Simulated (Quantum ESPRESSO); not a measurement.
A run of Quantum ESPRESSO 7.5:

pw.in

```
&CONTROL
  calculation = 'scf'
  prefix = 'pwscf'
  outdir = './tmp'
  pseudo_dir = './pseudo'
  tprnfor = .true.
  tstress = .true.
  disk_io = 'low'
/
&SYSTEM
  ibrav = 0
  nat = 3
  ntyp = 2
  ecutwfc = 84
  nbnd = 19
  occupations = 'smearing'
  smearing = 'fd'
  degauss = 0.00367493
/
&ELECTRONS
  conv_thr = 6d-10
  electron_maxstep = 120
  mixing_beta = 0.5
/
ATOMIC_SPECIES
Ca    40.0780 Ca.upf
F     18.9984 F.upf
CELL_PARAMETERS angstrom
   0.0000000000    2.7310000000    2.7310000000
   2.7310000000    0.0000000000    2.7310000000
   2.7310000000    2.7310000000    0.0000000000
ATOMIC_POSITIONS crystal
Ca     0.0000000000    0.0000000000    0.0000000000
F      0.7500000000    0.7500000000    0.7500000000
F      0.2500000000    0.2500000000    0.2500000000
K_POINTS automatic
4 4 4 1 1 1
```

Contents of scf2.in:

```
&CONTROL
  calculation = 'scf'
  prefix = 'pwscf'
  outdir = './tmp'
  pseudo_dir = './pseudo'
  tprnfor = .true.
  tstress = .true.
  disk_io = 'low'
/
&SYSTEM
  ibrav = 0
  nat = 3
  ntyp = 2
  ecutwfc = 84
  nbnd = 19
  occupations = 'fixed'
/
&ELECTRONS
  conv_thr = 1d-11
  electron_maxstep = 120
  mixing_beta = 0.5
  startingpot = 'file'
  startingwfc = 'file'
/
ATOMIC_SPECIES
Ca    40.0780 Ca.upf
F     18.9984 F.upf
CELL_PARAMETERS angstrom
   0.0000000000    2.7310000000    2.7310000000
   2.7310000000    0.0000000000    2.7310000000
   2.7310000000    2.7310000000    0.0000000000
ATOMIC_POSITIONS crystal
Ca     0.0000000000    0.0000000000    0.0000000000
F      0.7500000000    0.7500000000    0.7500000000
F      0.2500000000    0.2500000000    0.2500000000
K_POINTS automatic
4 4 4 1 1 1
```

The input eels.in:

```
&LR_INPUT
  prefix = 'pwscf'
  outdir = './tmp'
  restart_step = 5000
  restart = .false.
/
&LR_CONTROL
  calculator = 'lanczos'
  approximation = 'TDDFT'
  q1 = 0.03073454824
  q2 = 0
  q3 = 0
  itermax = 300
/
```

File spectrum.in:

```
&LR_INPUT
  prefix = 'pwscf'
  outdir = './tmp'
  eels = .true.
  itermax0 = 300
  itermax = 20000
  extrapolation = 'osc'
  epsil = 0.03
  units = 1
  start = 0
  end = 40
  increment = 0.2
/
```

Potentials or basis: PseudoDojo 0.4 SR PBEsol stringent.

Launch:

```sh
$ OMP_NUM_THREADS=1 pw.x -in pw.in > pw.out
$ OMP_NUM_THREADS=1 pw.x -in scf2.in > scf2.out
$ OMP_NUM_THREADS=1 turbo_eels.x -in eels.in > eels.out
$ OMP_NUM_THREADS=1 turbo_spectrum.x -in spectrum.in > spectrum.out
```

Hardware: 1 thread of Arm Neoverse V1, with other jobs on the host.

Q: How long does it take, and how much memory?

A: Wall time 10 min on 1 thread of Arm Neoverse V1, with other jobs on the host, peak memory 0.51 GiB. Counts: scf iterations 12, k pools 1, bands 19, k points 10, g dense 28571.
